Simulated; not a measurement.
## BN: ideal shear of a crystal plane

These are results of an electronic-structure code, DFT PBEsol, scalar-relativistic, plane waves, PAW, not measurements. The runs took a 420 eV cutoff, a Γ-centred 10×10×2 mesh and Gaussian smearing (0.05 eV). No spin polarisation. Energies are free energies at this smearing, counted from the undisturbed cell; pressure is positive in compression.

Zero of the scan (relaxed at this level; this wurtzite form isn't the usual structure):

```xyz
12
Lattice="-2.5410 0.0000 0.0000 -1.2705 -2.2006 0.0000 0.0000 0.0000 12.6099" Properties=species:S:1:pos:R:3 pbc="T T T"
B    -2.5410   -1.4671    0.7874
B    -2.5410   -1.4671    4.9907
B    -2.5410   -1.4671    9.1940
B    -1.2705   -0.7335   11.2957
B    -1.2705   -0.7335    2.8891
B    -1.2705   -0.7335    7.0924
N    -2.5410   -1.4671   11.8233
N    -2.5410   -1.4671    3.4167
N    -2.5410   -1.4671    7.6200
N    -1.2705   -0.7335    9.7217
N    -1.2705   -0.7335    1.3151
N    -1.2705   -0.7335    5.5184
```

The cut lies on the cell's a–b face, a (0 0 1) plane (indices in the standard cell, whose axes needn't be the Cartesian ones shown) of area 5.59 Å², between layers 1.57 Å apart. Vector c is tilted by f times 1·a + 0·b (length 2.541 Å) with the atoms' Cartesian places fixed: one unrelaxed fault a cell. The traction is dγ/du, the slope of γ against the slip u in Å. Some rows repeat others by symmetry and weren't run.

| f | γ (mJ/m²) | traction (GPa) |
| --- | --- | --- |
| 0.0000 | 0 | 0.0 |
| 0.1000 | 530 | 41.5 |
| 0.2000 | 2073 | 78.4 |
| 0.3000 | 4370 | 97.8 |
| 0.4000 | 6709 | 77.5 |
| 0.5000 | 7798 | 0.0 |
| 0.6000 | 6709 | -77.5 |
| 0.7000 | 4370 | -97.8 |
| 0.8000 | 2073 | -78.4 |
| 0.9000 | 530 | -41.5 |

**Question.** Read off the first barrier and the stress needed to climb it, and compare with Frenkel's sinusoid.

**Answer.** The first sampled maximum lies at f = 0.500, a slip of 1.27 Å, with γ ≈ 7798 mJ/m², which stands in for the unstable fault energy γ_us, and the steepest sampled slope before it is 97.8 GPa. A sinusoid γ = γ_us sin²(πu/λ) with its maximum there has λ = 2.54 Å and a largest slope πγ_us/λ = 96.4 GPa (1 mJ/m² per Å = 0.01 GPa). The stand-in is too high: the stress and forces give a traction of 37.2 GPa across the line at this point, so it is no saddle, and slip that bends off the line crosses lower.

**Question.** Is there a metastable fault on this line?

**Answer.** Apart from points where γ returns to about zero, no local minimum shows among the samples, so at this sampling the line offers no fault for a dislocation to split on; a fault can still lie off the line.

The cut is rigid; relaxing the faces lowers these energies and usually the stresses.

Cost: 6 runs of about 0.89 core-minutes in all, on Intel Xeon 6975P-C (Granite Rapids) (shared hosts).